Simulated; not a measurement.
## Calculated gradients around a point defect for TlBr with oxygen replacing Br

Defect: oxygen replacing Br, cell charge -1, 24 atoms; a supercell of TlBr (space group Cmcm) built from a Materials Project structure (computed, not necessarily an observed phase), with all atoms left at the host's positions.

Space group Amm2 (No. 38); a = 9.9435, b = 13.2585, c = 12.4445 Å.

```csv
site,Wyckoff,site symmetry,x,y,z
Tl1,4c,.m.,0.2500,0.5000,0.2223
Tl3,8f,1,0.2500,0.6667,0.7223
Tl7,2b,mm2,0.5000,0.5000,0.4444
Tl8,2a,mm2,0.0000,0.5000,0.4444
Tl9,4e,m..,0.5000,0.6667,0.9444
Tl10,4d,m..,0.0000,0.6667,0.9444
O,2b,mm2,0.5000,0.5000,0.6966
Br14,2a,mm2,0.0000,0.5000,0.6966
Br15,4e,m..,0.5000,0.6667,0.1966
Br16,4d,m..,0.0000,0.6667,0.1966
Br19,4c,.m.,0.2500,0.5000,0.9701
Br21,8f,1,0.2500,0.6667,0.4701
```

One atom of each set is listed; the run and its k-mesh use a cell of 24 atoms with edges of 9.09, 12.44, 9.94 Å.

Method: Kohn–Sham DFT, PBE, plane waves and PAW, scalar-relativistic, 420 eV cutoff, Γ-centred 3×3×2 k-points, Fermi–Dirac smearing 0.01 eV, cell charge -1.

V_zz is the principal component of the electric field gradient with the largest magnitude, η = (V_xx − V_yy)/V_zz and C_Q = eQV_zz/h.

Moments used: Q(17O) = -25.58 mb; Q(79Br) = 308.7 mb. A dash for C_Q marks nuclei without such a moment.

Task: List the sites by distance from the defect with their parameters.

Result: The run is not spin-polarised.

```
site  atoms alike  distance (Å)  V_zz (10²¹ V/m²)     η  C_Q (MHz)
   O            1          0.00              0.50  0.60     -0.309
 Tl7            1          3.14            -14.44  0.25          –
 Tl3            4          3.34             -7.08  0.58          –
 Tl9            2          3.79             -5.69  0.48          –
Br19            2          4.21              1.48  0.08       11.0
Br21            4          4.36              1.67  0.99       12.5
 Tl1            2          6.40              4.09  0.64          –
Br16            2          6.65             -1.34  0.31      -10.0
```

The nearest sites are listed, then the nearest (where missing) and the farthest of each element: 8 of 12 sites, with |V_zz| up to 3.71 on the others.

In the pure host the sites of Br and Tl aren't cubic and carry a gradient already, which isn't given here, so their values aren't the defect's effect alone.

The impurity has 7 Tl at 3.14–3.79 Å.

The defect repeats with the cell of 24 atoms, so it feels its images. Tl1 and Br16 lie about as near to a second image as to the first, so V_zz and η there (zeros too) aren't those beside a lone defect. A uniform background compensates the cell's charge. Spin–orbit coupling is left out, which by the program's warning shifts gradients at and beside heavy atoms such as Tl by some per cent, and by up to a factor of two. With a gap of 0.5 eV on this mesh, small gradients can still move by 0.1 × 10²¹ V/m² or more as the k-mesh gets denser. The neighbours have not yet relaxed around the defect (largest force 1.1 eV/Å), and relaxing can change the values around it severalfold. Where η is near 1 the sign of V_zz means little.

Hardware: 1 thread of Intel Xeon 6975P-C (Granite Rapids) (x86_64; 16 cores open to the job, memory cap 3.0 GiB, no GPU), a shared host with a load of 0.4 a core. Wall time 75 s, CPU time 75 s, peak memory 1.5 GiB.
